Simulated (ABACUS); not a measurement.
BeB2 under changes of volume

One of the cells (7.129 Å³/atom); the others are scaled copies at fixed shape and fractional positions:

```
B Be
1.0
     2.92969    0.00000    0.00000
    -1.46485    2.53719    0.00000
     0.00000    0.00000    2.87733
B Be
2 1
Direct
  0.66667 0.33333 0.50000
  0.33333 0.66667 0.50000
  0.00000 0.00000 0.00000
```

The cell comes from a database or a generator and needn't be the stable form of this composition.

```yaml
Program: ABACUS 3.10.1
Functional: PBE
Potentials_or_basis: PseudoDojo NC SR 0.4.1 PBE standard
Cutoff: 1211 eV
Density_cutoff: 4844 eV
Basis: plane waves
k_mesh: 10 × 10 × 9
Occupations: fermi-dirac, width 0.05 eV
Spin: no spin polarisation
```

```csv
volume (Å³/atom),energy over the lowest point (meV/atom),pressure (GPa)
6.701,16.92,13.6
6.844,7.11,8.5
6.987,?,?
7.129,0.00,-0.3
7.272,2.01,-4.2
7.414,7.31,-7.7
7.557,15.64,-11.0
```

What does the run at 6.987 Å³/atom give?

Energy over the lowest point 1.59 meV/atom; pressure 3.9 GPa.

Worked out: A Birch-Murnaghan fit of order 3 (a polynomial in V^(-2/3)) to the other rows has its minimum at 7.12 Å³/atom with B0 = V·E''(V) = 203 GPa and B' = 3.3 at fixed shape and positions, which overstates the stiffness. It gives 1.58 meV/atom at 6.987 Å³/atom, against the run's 1.59, and -dE/dV = 3.9 GPa, against 3.9.

Energies are extrapolated to zero smearing.

Time and hardware: 7 timed runs behind this (PBE equation of state; inputs of 3 atoms) needed 7 to 7.9 s of wall time each (median 7.1 s), on 4 MPI ranks of AMD EPYC 7R43 (Zen 3). Launch command: `OMP_NUM_THREADS=1 mpirun -np 4 abacus > log`. The hosts were shared with other jobs, which can slow a run.
